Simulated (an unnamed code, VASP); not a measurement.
## Cross-check of Cu3Pt between VASP and the unnamed code

Aim: how closely do two programs agree when they are given the same cell, functional and k mesh? The cell is taken from a series of runs on this material, whose earlier steps may have relaxed, scaled, displaced or heated it; both programs get it as it stands.

Program: the unnamed code. Level of theory: plane waves, with VASP 6.6.1 beside it; r2SCAN with rVV10. Results are calculated unless marked as measured.

## 1. Set-up

It takes space group Pm-3m (No. 221, cubic). The conventional cell has a = 3.683 Å, b = 3.683 Å, c = 3.683 Å, α = 90.00°, β = 90.00°, γ = 90.00°. Cu has 4 Pt at 2.60 Å and 8 Cu at 2.60 Å nearest. Nearest to Pt lie 12 Cu at 2.60 Å. Farther neighbours are not listed.

## 2. The unnamed code: relaxation of cell and atoms, r2SCAN with rVV10

The unnamed code runs on its default PAW (the set named soft_2) files.

The relaxed volume is the usual yardstick between codes: in a stiff, nearly cubic crystal its relative difference is about their pressure difference at one cell divided by the bulk modulus.

Input file input.yaml:

```yaml
crystal:
  lattice:
    - [3.68309189, 0.0, 0.0]
    - [0.0, 3.68309189, 0.0]
    - [0.0, 0.0, 3.68309189]
  atoms:
    - { symbol: Cu, position: [0.0, 0.5, 0.5] }
    - { symbol: Cu, position: [0.5, 0.5, 0.0] }
    - { symbol: Cu, position: [0.5, 0.0, 0.5] }
    - { symbol: Pt, position: [0.0, 0.0, 0.0] }
kpoints:
  mp_grid: { grid: [10, 10, 10] }
hamiltonian:
  xc: r2scan
  dispersion: rvv10
scf:
  occupations: { method: gaussian, width: 0.1 }
output:
  forces: true
  stress: true
  eigenvalues: true
relax:
  adjacent_minimum: "off"
  f_tol: 0.005
  max_steps: 60
  cell: { stress_tol: 0.03 }
```

On the command line:

```
dft run input.yaml --threads 4 --pin off --max-ram 8192MiB --backend cpu --events-out ev --progress --plain --runs-dir out
```

Numbers of over 12 decimals in the logs are rounded to 6 here.

The program printed:

```text
Engine: dft, aarch64-unknown-linux-gnu
Pseudopotentials: kind: paw
Pseudopotential: Cu, paw, valence charge 19, recommended cutoff 500 eV (meta_gga), Cu.paw
Pseudopotential: Pt, paw, valence charge 18, recommended cutoff 500 eV (meta_gga), Pt.paw
Functional definition: r2SCAN+rVV10
  parameter k0 = 0.174
  parameter k1 = 0.065
  parameter a1 = 4.9479
  exchange = r2scan_x(k0 = k0, k1 = k1, a1 = a1)
  correlation = r2scan_c + rvv10(11.95, 0.0093)
Crystal: 4 atoms, lattice volume = 49.962 Å³
Basis set: ecut = 500 eV, 1309 PW (Γ), exchange–correlation on 128×128×128 points (64 copies of the dense FFT grid, shifted against one another)
Bands: 45, of which v1, the nominal top of the filled ones, is band 38 counted from 1 (37 counted from 0)
Symmetry: 48 space group operations
Space group: Pm-3m (ITA 221), of the structure as read, at distance tolerance 3.7e-5 Å
k-points: 56 of 1000
Non-local potential: Cu, projectors of the file, l = 0: 3, l = 1: 2, l = 2: 3, l = 3: 1
Non-local potential: Pt, projectors of the file, l = 0: 3, l = 1: 2, l = 2: 2, l = 3: 1
PAW form: soft (Blöchl's): semilocal exchange-correlation on the pseudo side does not see the compensation charge
rVV10 density: all electrons in the spheres
PAW frozen core: Cu, regenerated for the run's functional (the file was generated under x = pbe(κ = 0.804, μ = 0.219515), c = pbe(β = 0.066725))
PAW frozen core: Pt, regenerated for the run's functional (the file was generated under x = pbe(κ = 0.804, μ = 0.219515), c = pbe(β = 0.066725))
PAW one-centre angular grid: Cu, 590 points (default); XC on 160 Gauss nodes
PAW one-centre angular grid: Pt, 590 points (default); XC on 160 Gauss nodes
Initial density: superposition of atomic densities (neutral atoms: chi_scale 0, normalization atom), corrected by the library's trained network
Initial wavefunctions: pseudopotential atomic-orbital guess
Functional: x = r2scan, c = r2scan + rvv10(b = 11.95, C = 0.0093); τ floored in thin density (d = 2e-4 eV/Å³)
SCF iter   1: F=—  HF=-32425.123298 eV  |F-HF|=—  |Δ(HF+E_count)|=         —  Δρ=3.20e-2  dr2=2.83e-1  dr2_τ=1.06e-2  ethr=1.77e-3  ⟨swp⟩=5.5  Hψ=8125  notcnv=0  defer=35
preconditioner: auto → Kerker (q_TF=auto, 2.919 Å⁻¹)  [metal: Δε(μ)=0.050 eV  Ē_g=10.493 eV  σ=0.100 eV  W_gap=0.28  n_scr=18 (ndim 8)  ℏωp=34.4 eV  f_vac=0.000  D(μ)=1.34/eV (n_scr^D=6)]
SCF iter   2: F=—  HF=-32425.104138 eV  |F-HF|=—  |Δ(HF+E_count)|=   1.92e-2  Δρ=1.24e-2  dr2=5.87e-2  dr2_τ=3.73e-3  ethr=3.77e-4  ⟨swp⟩=2.0  Hψ=4339  notcnv=0  defer=107
SCF iter   3: F=—  HF=-32425.084965 eV  |F-HF|=—  |Δ(HF+E_count)|=   1.92e-2  Δρ=9.32e-3  dr2=2.68e-2  dr2_τ=1.22e-3  ethr=7.83e-5  ⟨swp⟩=2.4  Hψ=4268  notcnv=0  defer=107
SCF iter   4: F=—  HF=-32425.080884 eV  |F-HF|=—  |Δ(HF+E_count)|=   4.08e-3  Δρ=3.25e-3  dr2=3.70e-3  dr2_τ=1.05e-4  ethr=3.58e-5  ⟨swp⟩=1.0  Hψ=2629  notcnv=0  defer=105
SCF iter   5: F=—  HF=-32425.080385 eV  |F-HF|=—  |Δ(HF+E_count)|=   4.99e-4  Δρ=7.59e-4  dr2=2.61e-4  dr2_τ=7.52e-6  ethr=4.93e-6  ⟨swp⟩=2.2  Hψ=3348  notcnv=0  defer=105
SCF iter   6: F=—  HF=-32425.080621 eV  |F-HF|=—  |Δ(HF+E_count)|=   2.37e-4  Δρ=2.07e-4  dr2=1.98e-5  dr2_τ=2.63e-6  ethr=3.48e-7  ⟨swp⟩=2.0  Hψ=3726  notcnv=0  defer=105
SCF iter   7: F=—  HF=-32425.080633 eV  |F-HF|=—  |Δ(HF+E_count)|=   1.21e-5  Δρ=6.93e-5  dr2=4.91e-6  dr2_τ=2.40e-7  ethr=2.64e-8  ⟨swp⟩=2.0  Hψ=3793  notcnv=0  defer=105
SCF iter   8: F=—  HF=-32425.080634 eV  |F-HF|=—  |Δ(HF+E_count)|=   3.48e-7  Δρ=1.59e-5  dr2=1.98e-7  dr2_τ=1.52e-8  ethr=6.55e-9  ⟨swp⟩=2.0  Hψ=3517  notcnv=0  defer=105
SCF iter   9: F=-32425.080634 eV  HF=-32425.080634 eV  |F-HF|=1.85e-8  |Δ(HF+E_count)|=   1.00e-7  Δρ=6.76e-6  dr2=3.08e-8  dr2_τ=4.10e-10  ethr=1.33e-10  ⟨swp⟩=8.3  Hψ=10366  notcnv=0
SCF 1 converged in 9 iterations: F = -32425.080634 eV  dr2 = 3.08e-8
  greatest PAW one-centre occupation: 1.000 electrons in one spin orbital (limit 2), on the Pt atom at site 3 (counted from 0), in its partial waves of l = 0
relax step   1: F+E_penalty+E_count = -32425.08063391 eV  Δ(F+E_penalty+E_count) = +0.000e0 eV  max|allowed force component| = 6.521e-29 eV/Å  Δτ_max = 0.0000 Å  P = -2.380 GPa  Ω = 49.962 Å³  (9 SCF iters, dr2 threshold 1.00e-7 eV, accepted)
[...]
relax step   2: F+E_penalty+E_count = -32425.08543518 eV  Δ(F+E_penalty+E_count) = -4.801e-3 eV  max|allowed force component| = 7.060e-29 eV/Å  Δτ_max = 0.0000 Å  P = -0.303 GPa  Ω = 49.428 Å³  energy of the carried Pulay correction = +2.974e-4 eV  (7 SCF iters, dr2 threshold 4.00e-7 eV, accepted)
[...]
relax step   3: F+E_penalty+E_count = -32425.08554908 eV  Δ(F+E_penalty+E_count) = -1.139e-4 eV  max|allowed force component| = 1.551e-29 eV/Å  Δτ_max = 0.0000 Å  P = +0.008 GPa  Ω = 49.352 Å³  energy of the carried Pulay correction = +3.405e-4 eV  (6 SCF iters, dr2 threshold 2.29e-7 eV, accepted)
[...]
relax step   4: F+E_penalty+E_count = -32425.08522133 eV  Δ(F+E_penalty+E_count) = +3.277e-4 eV  max|allowed force component| = 8.152e-30 eV/Å  Δτ_max = 0.0000 Å  P = -0.002 GPa  Ω = 49.352 Å³  stress off target by 1.61e-3 GPa  SCF on the basis re-selected at this cell (its energy is not comparable with the rows above)  (8 SCF iters)
basis re-selected at this cell: Δ(F+E_penalty+E_count) = +3.277e-4 eV, ΔP = -0.009 GPa vs the last step (what re-selecting the basis moved, of the pressure what is left beyond the Pulay correction that the steps carried, after the strain that the cell walked since its last selection, with what the two solves' SCF thresholds leave and, on support functions, any second-order correction that the steps lacked; it is no measure of the basis error at this ecutwfc). The dense FFT grid was sized anew with the basis: this SCF ran on 30×30×30 points, the steps before it on 32×32×32, so part of this shift can come from that change (see relax.cell in the input reference). [rest of the remark cut]
SCF converged after 8 iterations
Free energy (F): -32425.085221 eV
Harris-Foulkes:  -32425.085221 eV  (|F-HF|=0.00e0)
Internal energy: -32425.077968 eV  (E = F + TS)
E sigma→0 (E₀):  -32425.081595 eV
Entropy (-TS):   -0.007253 eV (-1.813 meV/atom)
Fermi energy:    18.690165 eV
--- Per-component energies (eV) ---
  E_band       = -1235.727547
  E_kinetic    = 1539.866631
  E_local      = -13637.588508  (includes V_loc(G=0)·N_el)
  E_nonlocal   = 1391.092403
  E_hartree    = 5955.018381
  E_xc         = -496.547455
  E_vxc        = -711.246609  (∫ρ·V_xc dr)
  E_paw        = -14517.043214  (= ΣΔE_a)
  E_vpaw       = -1776.357292  (= ΣTr[D̂ρ^β])
  E_aug_tail   = 0.000427  (compensation charges beyond the density's cutoff)
  E_vtau       = 48.468585  (kinetic-family band-sum trace: ∫τ·v_τ [+ j·A + Jᵃ·Aᵃ] dr)
  E_ewald      = -12658.741815
  E_core_change = -1.134818  (= ΣΔE_core)
  E_smearing   = -0.007253  (= −TS)
  E_closure    = -0.000000  (closes the sum)
  Σ components = -32425.085221   (vs F -32425.085221, Δ=0.00e0)
--- Forces (eV/Å), atoms counted from 1 ---
  atom   1  Cu    -0.00000000     0.00000000     0.00000000
  atom   2  Cu    -0.00000000     0.00000000     0.00000000
  atom   3  Cu    -0.00000000     0.00000000     0.00000000
  atom   4  Pt     0.00000000     0.00000000     0.00000000
  max |Σ_I F_I| component: 1.89e-29 eV/Å
--- Stress (GPa, compression-positive) ---
       -0.001606       0.000000       0.000000
        0.000000      -0.001606      -0.000000
        0.000000      -0.000000      -0.001606
  P = ⅓ Tr σ = -0.0016 GPa (-0.016 kbar)
--- Band table (eV; the first three rows and the last of 56) ---
  k-point 0: bands = [... 34 lower, 18.6275, 18.6275, 18.6275, 20.6871, 20.6871, 20.6871, 26.3937, 28.4015, ... 3 higher]
  k-point 1: bands = [... 34 lower, 18.3071, 18.3071, 18.6224, 20.0612, 21.1809, 21.1809, 26.7275, 28.2686, ... 3 higher]
  k-point 2: bands = [... 34 lower, 17.8117, 17.8152, 18.6097, 18.8260, 22.2139, 22.2139, 27.0839, 27.9314, ... 3 higher]
  k-point 55: bands = [... 34 lower, 17.8950, 18.1821, 18.1821, 18.2835, 18.2835, 18.2835, 22.8218, 24.7124, ... 3 higher]
--- Relaxed structure (3 steps of the walk, 3 accepted, 1 SCFs on fresh bases) ---
  F+E_penalty+E_count = -32425.08522133 eV   max|allowed force component| = 8.152e-30 eV/Å   (the final SCF, on the basis selected at the relaxed cell)
  cell:  # Å, volume = 49.3517 Å³
    - [3.668039, 0, 0.0]
    - [0, 3.668039, 0]
    - [0.0, 0, 3.668039]
  atoms:
    - { symbol: Cu, position: [0, 0.5, 0.5] }
    - { symbol: Cu, position: [0.5, 0.5, 0] }
    - { symbol: Cu, position: [0.5, 0, 0.5] }
    - { symbol: Pt, position: [0, 0, 0] }
```

Elapsed: 17 s, on 4 threads of Arm Neoverse V2, shared host; peak memory 0.63 GiB.

(Continued in part 2 of 2.)

[Lines on the potential files, build, host, timing and source positions are cut from VASP's logs without a mark.]

[Logs are printed without paths, hosts, clocks, repeated set-up lines and the standing remarks that a program may print on its own settings, such as how far it seeks lower states.]

[Hosts, paths, dates, database ids (printed as entryN), source tags and the programs' standing remarks are cut or masked in the printed files.]

[VASP runs that did not converge can be left out without a line of their own.]
